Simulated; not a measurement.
The system is GaN.

```
Ga N
1.0
     3.18000    0.00000    0.00000
    -1.59000    2.75396    0.00000
     0.00000    0.00000    5.16600
Ga N
2 2
Direct
  0.66667 0.33333 0.50000
  0.33333 0.66667 0.00000
  0.66667 0.33333 0.87500
  0.33333 0.66667 0.37500
```

Base run:

```yaml
Program: an electronic-structure code
Functional: PBEsol
Potentials_or_basis: all-electron LAPW, non-relativistic
Cutoff: 395 eV
Density_cutoff: 1580 eV
Basis_error_allowed: 0.002 eV/atom
k_mesh: 10 × 10 × 5
Occupations: fermi-dirac, width 0.05 eV
Spin: no spin polarisation
```

Its results: band gap on the k mesh 2.10 eV, direct; pressure 2.6 GPa; largest force 0.145 eV/Å.

Q: After a change of settings the same cell gave: band gap on the k mesh 1.92 eV, direct; pressure 1.0 GPa; largest force 0.133 eV/Å. Which change was it?
A. functional from PBEsol to r2SCAN; potentials or basis from all-electron LAPW, non-relativistic to all-electron LAPW, scalar-relativistic
B. potentials or basis from all-electron LAPW, non-relativistic to all-electron LAPW, inner shells corrected to Dirac's equation
C. functional from PBEsol to PBE; potentials or basis from all-electron LAPW, non-relativistic to all-electron LAPW, scalar-relativistic
D. functional from PBEsol to LDA; potentials or basis from all-electron LAPW, non-relativistic to all-electron LAPW, scalar-relativistic

A: B.

Caveats: relativity is left out, which matters for the heavier elements (some runs).

Not every run made on this cell is shown here.

Wall-clock times with 4 atoms in the input: LDA band structure, 35 s; PBE band structure, 35 s; r2SCAN band structure, 39 s; PBEsol band structure (5 runs), 19 to 52 s each; PBEsol single point, 49 s. They ran on 2 threads of various AMD EPYC, Arm Neoverse and Intel Xeon processors. Each time covers all that its run computed. The hosts were shared, so the times are rough. The program was a development build.
